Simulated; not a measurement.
## Turning moments in Fe₃Ge

The cell (8 atoms) is Fe₃Ge as a measured crystal structure (space group P6_3/mmc). Source: COD entry 1001144; the sample's temperature and pressure aren't taken into account, and it need not be the stable phase.

```
Fe Ge
1.0
     5.16900    0.00000    0.00000
    -2.58450    4.47649    0.00000
     0.00000    0.00000    4.22200
Fe Ge
6 2
Cartesian
  2.5845 3.0351 1.0555
  -1.3362 3.7558 3.1665
  1.2483 0.7207 1.0555
  0.0000 1.4414 3.1665
  3.9207 0.7207 1.0555
  1.3362 3.7558 3.1665
  0.0000 2.9843 1.0555
  2.5845 1.4922 3.1665
```

Numbers behind element symbols give the atom's place in this list.

These are results of DFT, PBE, PAW, plane waves, scalar-relativistic, not measurements.

```
Plane-wave cutoff : 420 eV
k-point mesh      : 3×3×3 (Γ-centred)
Occupations       : Fermi–Dirac smearing, 0.1 eV
```

Site moments are integrals over atomic spheres and don't add up to the total.

Spins are non-collinear (multicollinear form of the functional); moments are vectors (x, y, z) in μB. Without spin–orbit coupling a common rotation of all moments costs nothing, so only their relative directions matter.

With 11 runs in all, an end need not be the lowest state of the cell.

The run was started with:
```sh
dft run input.yaml --threads 4 --pin off --max-ram 9216MiB --backend cpu --events-out ev --progress --plain --runs-dir out
```

Machine: 4 threads of Arm Neoverse V2 (shared host).

A converged run took 12 to 180 s.

Problem. Start Fe1 (0.00, 0.00, 4.00), Fe2 (0.00, 0.00, -4.00), Fe3 (0.00, 0.00, 4.00), Fe4 (0.00, 0.00, -4.00), Fe5 (0.00, 0.00, 4.00), Fe6 (0.00, 0.00, -4.00); opposed moments +-+-+- along z. What happens?

Solution. It converges in 16 iterations: sizes Fe1 1.95, Fe2 1.95, Fe3 1.95, Fe4 1.95, Fe5 1.95, Fe6 1.95 μB (collinear, opposed), net moment 0.00 μB, no gap; 100 meV/atom above the lowest of 11 converged runs.

Problem. Start Fe1 (0.15, -3.87, 1.00), Fe2 (-0.14, 1.97, -3.48), Fe3 (3.83, -1.03, 0.54), Fe4 (2.83, 0.91, 2.68), Fe5 (-2.67, -2.82, 0.95), Fe6 (3.27, 2.17, 0.79); moments in random directions, preconditioner LDOS. What happens?

Solution. It converges in 31 iterations: sizes Fe1 2.22, Fe2 2.22, Fe3 2.22, Fe4 2.22, Fe5 2.22, Fe6 2.22, Ge7 0.11, Ge8 0.11 μB (large moments parallel, small ones opposed), net moment 12.98 μB, no gap; the program warns that the starting moments weren't kept; none of the 11 converged runs lies measurably lower.

Problem. Start Fe1 (0.00, 0.00, 4.00), Fe2 (0.00, 0.00, 4.00), Fe3 (0.00, 0.00, 4.00), Fe4 (0.00, 0.00, -4.00), Fe5 (0.00, 0.00, -4.00), Fe6 (0.00, 0.00, -4.00); opposed moments +++--- along z. What happens?

Solution. It converges in 22 iterations: sizes Fe1 1.98, Fe2 1.97, Fe3 1.98, Fe4 1.98, Fe5 1.97, Fe6 1.98 μB (collinear, opposed), net moment 0.00 μB, no gap; 109 meV/atom above the lowest of 11 converged runs.
